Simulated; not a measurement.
CsTiS2:

```
Cs Ti S
1.0
     1.86508    1.07680    7.96478
    -1.86508    1.07680    7.96478
     0.00000   -2.15360    7.96478
Cs Ti S
1 1 2
Direct
  0.83316 0.83316 0.83316
  0.00248 0.00248 0.00248
  0.39182 0.39182 0.39182
  0.61254 0.61254 0.61254
```

The cell comes from a database or a generator and needn't be the stable form of this composition.

Base run:

```yaml
Program: an electronic-structure code
Functional: PBE
Potentials_or_basis: built-in PAW
Cutoff: 420 eV
Density_cutoff: 1680 eV
k_mesh: 8 × 8 × 8
Occupations: fermi-dirac, width 0.05 eV
Spin: no spin polarisation
Hubbard_terms: Ti d U = 2 eV
```

Its results: band gap on the k mesh none (metal or under the smearing width); pressure -0.2 GPa; largest force 0.102 eV/Å.

Problem. The run is repeated on the same cell with these changes: hubbard terms from Ti d U = 2 eV to Ti d U = 5 eV. What comes out?

Solution. Band gap on the k mesh none (metal or under the smearing width); pressure 2.5 GPa; largest force 0.054 eV/Å.

Caveats: U without spin polarisation on a metal has little footing; the density of states is complete only up to the lowest level of the last band computed.

Not every run made on this cell is shown here.

Run times: two timed runs behind this (inputs of 4 atoms) took 20 s of wall time each, on 2 threads of Intel Xeon Platinum 8488C (Sapphire Rapids). Launch command: `dft run input.yaml --threads 2 --pin off --max-ram 5632MiB --backend cpu --events-out ev --progress --plain --runs-dir out`. The hosts were shared, and the program was a development build.
